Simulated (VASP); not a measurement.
Runs of VASP 6.6.1 on ScGe. The structure is orthorhombic, space group Cmcm (No. 63). The conventional cell has a = 4.010 Å, b = 10.102 Å, c = 3.775 Å, α = 90.00°, β = 90.00°, γ = 90.00°. Ge (site symmetry m2m) is surrounded by 2 Ge at 2.61 Å and 5 Sc at 2.76 to 2.80 Å. Around Sc (site symmetry m2m) lie 7 Ge at 2.76 to 3.04 Å. The cell comes from a database or a generator and needn't be the stable form of this composition.

```tsv
level	potentials or basis	gap on the mesh (eV)	pressure (GPa)	relaxed volume (Å³/atom)	largest force (eV/Å)
BLYP	VASP PAW PBE potentials, release 64 (Ge_d, Sc_sv)	none	0.0	20.20	-
LDA	VASP PAW LDA potentials, release 64 (Ge_d, Sc_sv)	none	0.0	18.05	-
AM05	VASP PAW PBE potentials, release 64 (Ge_d, Sc_sv)	none	0.0	(a)	0.01
revPBE	VASP PAW PBE potentials, release 64 (Ge_d, Sc_sv)	none	0.0	(b)	-
r2SCAN	VASP PAW PBE potentials, release 64 (Ge_d, Sc_sv)	none	0.0	19.13	0.01
PBEsol	VASP PAW PBE potentials, release 64 (Ge_d, Sc_sv)	none	0.0	18.60	0.01
PW91	VASP PAW PBE potentials, release 64 (Ge_d, Sc_sv)	none	0.0	19.33	-
RPBE	VASP PAW PBE potentials, release 64 (Ge_d, Sc_sv)	none	0.0	(c)	-
```

Alike in all rows: task relaxation of cell and atoms; no spin polarisation; cell relaxed; k mesh 5 × 5 × 5; cutoff (eV) 600; smearing fermi-dirac 0.05 eV.

Estimate the missing entries.

(a) 18.59; (b) 19.75; (c) 19.90.

Caveats: the PAW data sets were made with another functional, which shifts forces and pressure a little (some runs).

A k mesh can miss the band edges, and the runs leave out spin-orbit coupling on Ge.

A gap of «none» marks a metal or a gap under the smearing width.

Runs at the PBE level aren't shown here.

Run times: 8 timed runs behind this (inputs of 4 atoms) took 10 to 23 min of wall time each (median 12 min), on one MPI rank of Intel Xeon Platinum 8259CL (Skylake/Cascade Lake). For example: PBEsol cell relaxation, 10 min; PW91 cell relaxation, 10 min; LDA cell relaxation, 11 min; AM05 cell relaxation, 12 min; BLYP cell relaxation, 21 min; r2SCAN cell relaxation, 23 min. Launch command: `mpirun -np 1 vasp_std > vasp.out`. This isn't a like-for-like benchmark. The hosts were shared, so the times are rough.
